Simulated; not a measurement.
Crystal: RbAu.

```
Au Rb
1.0
     4.09800    0.00000    0.00000
     0.00000    4.09800    0.00000
     0.00000    0.00000    4.09800
Au Rb
1 1
Cartesian
  0.0000 0.0000 0.0000
  2.0490 2.0490 2.0490
```

```yaml
Program: an electronic-structure code
Task: relaxation of cell and atoms
Functional: LDA
Potentials_or_basis: all-electron LAPW, scalar-relativistic
Basis_error_allowed: 0.001 eV/atom
k_mesh: 7 × 7 × 7
Occupations: methfessel-paxton, width 0.2 eV
Spin: no spin polarisation
```

At the start: volume 34.41 Å³/atom.

Problem. Where does the relaxation end?

Solution. Over 6 steps the energy falls by 39.7 meV/atom and the volume is 29.68 Å³/atom (-13.7 %); space group Pm-3m (No. 221, to 0.05 Å).

The path:
```csv
step,energy change (eV),largest force (eV/Å),volume (Å³)
1,0.0000,0.0000,68.82
2,-0.0487,0.0000,64.88
3,-0.0737,0.0000,57.23
4,-0.0791,0.0000,59.75
5,-0.0793,0.0000,59.36
6,-0.0793,0.0000,59.36
```

Final structure:
```
Au Rb
1.0
     3.90089    0.00000    0.00000
     0.00000    3.90089    0.00000
     0.00000    0.00000    3.90089
Au Rb
1 1
Direct
  0.00000 0.00000 0.00000
  0.50000 0.50000 0.50000
```

Caveat: the volume moved by -14 % from the deposited cell, more than functionals usually miss.

Timing: the LDA cell relaxation behind this (2 atoms in its input) took 25 s of wall time on one thread of Arm Neoverse V1, with a peak memory of 0.28 GiB. Launch command: `dft run input.yaml --threads 1 --pin off --max-ram 3072MiB --backend cpu --events-out ev --progress --plain --runs-dir out`. The host was shared, so the time is rough. The program was a development build.
